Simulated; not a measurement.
SnSb (Stistaite):

```
CELL_PARAMETERS angstrom
2.15341 1.24327 3.57375
-2.15341 1.24327 3.57375
0.00000 -2.48655 3.57375
ATOMIC_POSITIONS crystal
Sb 0.50000 0.50000 0.50000
Sn 0.00000 0.00000 0.00000
```

| Item | Value |
| --- | --- |
| Program | unnamed code |
| Task | relaxation of cell and atoms |
| Functional | PBE |
| Potentials or basis | built-in PAW |
| Cutoff | 420 eV (not typed: the program's choice for these potentials) |
| k mesh | 8 × 8 × 8 |
| Occupations | fermi-dirac, width 0.05 eV |
| Spin | no spin polarisation |

At the start: volume 28.70 Å³/atom.

Q: Where does the relaxation end?

A: It ends after 5 steps and the volume is 29.66 Å³/atom (+3.3 %); space group Fm-3m (No. 225, to 0.05 Å).

The path:
```csv
step,energy change (eV),largest force (eV/Å),volume (Å³)
1,0.0000,0.0000,57.41
2,-0.0084,0.0000,60.33
3,-0.0112,0.0000,59.38
4,-0.0112,0.0000,59.31
5,-0.0116,0.0000,59.31
```

Final structure:
```xyz
2
Lattice="2.1887 1.2636 3.5742 -2.1887 1.2636 3.5742 0.0000 -2.5273 3.5742" Properties=species:S:1:pos:R:3 pbc="T T T"
Sb    0.0000    0.0000    5.3612
Sn    0.0000    0.0000    0.0000
```

Caveat: the plane-wave basis is chosen anew once the cell has moved, so the energies of steps on either side of that aren't comparable.

Timing: the PBE cell relaxation behind this (2 atoms in its input) needed 5 s on 2 threads of Intel Xeon 6975P-C (Granite Rapids), with a peak memory of 0.46 GiB. Command: `dft run input.yaml --threads 2 --pin off --max-ram 5632MiB --backend cpu --events-out ev --progress --plain --runs-dir out`. The host was shared, and the program was a development build.
